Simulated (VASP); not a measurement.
Crystal: CaIrO3.

```
Ir Ca O
1.0
     1.57330   -4.93450    0.00000
     1.57330    4.93450    0.00000
     0.00000    0.00000    7.30190
Ir Ca O
2 2 6
Direct
  0.00000 0.00000 0.00000
  0.00000 0.00000 0.50000
  0.75020 0.24980 0.25000
  0.24980 0.75020 0.75000
  0.62760 0.37240 0.55050
  0.37240 0.62760 0.05050
  0.37240 0.62760 0.44950
  0.62760 0.37240 0.94950
  0.07560 0.92440 0.25000
  0.92440 0.07560 0.75000
```

| Item | Value |
| --- | --- |
| Program | VASP 6.6.1 |
| Task | relaxation of cell and atoms |
| Functional | PBE |
| Potentials or basis | VASP PAW PBE potentials, release 64 (Ir, Ca_sv, O) |
| Cutoff | 600 eV |
| k mesh | 7 × 7 × 3 |
| Occupations | fermi-dirac, width 0.05 eV |
| Spin | no spin polarisation |

At the start: pressure 5.2 GPa; volume 11.34 Å³/atom.

Task: Where does the relaxation end?

Result: Over 16 steps the energy falls by 8.0 meV/atom and the volume is 11.66 Å³/atom (+2.8 %); space group Cmcm (No. 63, to 0.05 Å).

The path:
```csv
step,energy change (eV),largest force (eV/Å),pressure (GPa),volume (Å³)
1,0.0000,0.1398,5.24,113.38
2,-0.0015,0.5296,-5.49,119.55
3,-0.0585,0.2822,-0.48,116.42
4,-0.0747,0.1266,-0.24,116.50
5,-0.0780,0.1121,-0.05,116.56
6,-0.0780,0.1101,-0.06,116.55
7,-0.0790,0.0540,0.10,116.48
8,-0.0790,0.0421,0.14,116.46
9,-0.0794,0.0241,-0.17,116.61
10,-0.0794,0.0236,-0.18,116.61
11,-0.0796,0.0199,0.04,116.48
12,-0.0796,0.0195,0.03,116.47
13,-0.0797,0.0114,0.06,116.49
14,-0.0798,0.0108,0.07,116.51
15,-0.0797,0.0064,-0.16,116.64
16,-0.0798,0.0067,-0.04,116.56
```

Final structure:
```
Ir Ca O
1.0
     1.60876   -4.92262    0.00000
     1.60876    4.92262    0.00000
     0.00000    0.00000    7.35910
Ir Ca O
2 2 6
Direct
  0.00000 0.00000 0.00000
  0.00000 0.00000 0.50000
  0.75061 0.24939 0.25000
  0.24939 0.75061 0.75000
  0.62524 0.37476 0.54954
  0.37476 0.62524 0.04954
  0.37476 0.62524 0.45046
  0.62524 0.37476 0.95046
  0.07784 0.92216 0.25000
  0.92216 0.07784 0.75000
```

The cell as given is a measured one (11.34 Å³/atom); PBE puts the equilibrium volume +2.8 % from it, thermal expansion not counted.

Run time: the PBE cell relaxation behind this (10 atoms in its input) took 24 min on one MPI rank of Intel Xeon 6975P-C (Granite Rapids). Command: `mpirun -np 1 vasp_std > vasp.out`. The host was shared, so the time is rough.
